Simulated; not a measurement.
# Al2Pt: a short trajectory by PAW and LAPW

How do the atoms of Al2Pt move (20 steps of 2 fs at constant energy, with velocities drawn for 1200 K), by PAW and LAPW? Both runs start alike, so that frozen cores can be judged against all electrons.

Method: DFT r²SCAN, scalar-relativistic.

### 1 The system as given

The cell holds 3 atoms (Al2Pt): a = 4.179 Å, b = 4.179 Å, c = 4.179 Å, α = 60.00°, β = 60.00°, γ = 60.00°.

Coordinates:

```xyz
3
Lattice="0.0000 2.9550 2.9550 2.9550 0.0000 2.9550 2.9550 2.9550 0.0000" Properties=species:S:1:pos:R:3 pbc="T T T"
Al    1.4775    1.4775    1.4775
Al    4.4325    4.4325    4.4325
Pt    0.0000    0.0000    0.0000
```

The cell comes from a crystallographic database entry that wasn't checked; take it as a given geometry, which may be far from equilibrium.

### 2 Frozen-core PAW

Input file input.yaml:

```yaml
crystal:
  lattice:
    - [0.0, 2.955, 2.955]
    - [2.955, 0.0, 2.955]
    - [2.955, 2.955, 0.0]
  atoms:
    - { symbol: Al, position: [0.25, 0.25, 0.25] }
    - { symbol: Al, position: [0.75, 0.75, 0.75] }
    - { symbol: Pt, position: [0.0, 0.0, 0.0] }
kpoints:
  mp_grid: { grid: [6, 6, 6] }
scf:
  occupations: { method: fermi_dirac, width: 0.08 }
hamiltonian:
  xc: r2scan
  pseudopotentials: { kind: paw }
output:
  forces: true
  stress: true
md:
  timestep: 2.0
  n_steps: 20
  ensemble: nve
  temperature: 1200
  initial_velocities: maxwell_boltzmann
  seed: 350306
```

On the command line:

```bash
> dft run input.yaml --threads 2 --pin off --max-ram 6144MiB --backend cpu --events-out ev --progress --plain --runs-dir out
```

### 6 LAPW, all electrons

Edit input.yaml of step 2 so:

```diff
@@ -15,3 +15,3 @@
   xc: r2scan
-  pseudopotentials: { kind: paw }
+  pseudopotentials: { kind: all_electron, lapw: { basis_error: 0.001 } }
 output:
```

(Steps that only read results are left out.)

**Question.** What will these runs give? Wanted: PAW: temperature, first and last step; PAW: temperature, second half; PAW: potential energy, second half; PAW: largest change of the total energy; PAW: mean square displacement, second half; LAPW: temperature, first and last step; LAPW: temperature, second half; LAPW: potential energy, second half; LAPW: largest change of the total energy.

**Answer**, as computed:

```
                                   quantity                                    value
                                PAW: length                         20 steps of 2 fs
      PAW: temperature, first and last step                           1200 and 262 K
              PAW: temperature, second half             mean 196 K, from 92 to 420 K
         PAW: potential energy, second half  +87 meV/atom from this run's first step
    PAW: largest change of the total energy                            0.22 meV/atom
 PAW: mean square displacement, second half                    Al 0.035, Pt 0.003 Å²
                               LAPW: length                         20 steps of 2 fs
     LAPW: temperature, first and last step                           1200 and 262 K
             LAPW: temperature, second half             mean 196 K, from 91 to 420 K
        LAPW: potential energy, second half  +87 meV/atom from this run's first step
   LAPW: largest change of the total energy                            0.22 meV/atom
LAPW: mean square displacement, second half                    Al 0.035, Pt 0.003 Å²
```

**Reading.** The temperature starts at 1200 K and averages 196 K in the second half, where it ranges from 92 to 420 K. The total energy strays from its start by at most 0.22 meV/atom, 0.5 % of the mean kinetic energy, so a step of 2 fs is short enough over this time. No atom gets farther than 0.22 Å from its start, with the drift of the whole removed, against a typical distance of 2.6 Å between sites at the start. From the same start the temperatures of the two runs stay within 0.5 K of each other. Averages from a run of 40 fs with 3 atoms are rough. LAPW took about 7 times as long as PAW (14 min against 2.1 min, on a shared host and with the outputs that each input asks for).

Hardware for the timed runs behind this: 2 threads of Arm Neoverse V2. The machines were shared, and the program was a development build.
